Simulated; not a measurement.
# TiPd2: what symmetry allows forces and stress to be

```
Ti Pd
1.0
    -1.56584    1.76588    4.31851
     1.56584   -1.76588    4.31851
     1.57848    1.77733   -4.31851
Ti Pd
1 2
Cartesian
  0.0000 0.0000 0.0614
  0.0000 0.0000 5.5989
  0.0000 0.0000 2.9767
```

The calculation used DFT PBE, scalar-relativistic, plane waves, PAW.

Settings: cutoff 420 eV, Γ-centred mesh 16×16×16 on the computed 3-atom cell, Gaussian smearing of 0.10 eV; no spin polarisation.

This distorted cell has space group C2, with 2 operations.

Problem. Without a calculation: in which directions can each atom feel a force?

Solution. A force must be left unchanged by every operation that keeps its atom in place, so it lies in the space that those operations leave fixed. Atoms that the group maps onto each other feel forces of one size.
```
atom site symmetry operations at the site equivalent to atom allowed force (Cartesian)
 Ti1              2                       2                   1   along (0.00, 0.00, 1.00)
 Pd2              2                       2                   2   along (0.00, 0.00, 1.00)
 Pd3              2                       2                   3   along (0.00, 0.00, 1.00)
```

That leaves 3 independent force components of 9, tied by 1 condition that the forces sum to zero, so 2 remain. A relaxation in this cell that keeps the symmetry moves the atoms in these directions alone.

Problem. And the stress tensor?

Solution. It must be invariant under the point group, which leaves 4 independent components: yz, xz vanish.

Problem. Do the computed values obey this?

Solution. Yes. Forces (eV/Å):
```
Ti1  0.000  0.000 -0.472
Pd2  0.000  0.000  1.274
Pd3  0.000  0.000 -0.802
```

Stress (GPa, compression positive, xx yy zz yz xz xy): -5.18 -5.88 2.15 0.00 0.00 -0.60. The program imposes the same operations on density, forces and stress, so this confirms the analysis and is no independent test of the calculation.

Timing: the PBE single point behind this (3 atoms in its input) took 52 s (wall time) on one thread (processor not recorded). Launch command: `dft run input.yaml --threads 1 --pin off --max-ram 1331MiB --backend cpu --events-out ev --progress --plain --runs-dir out`. The program was a development build.
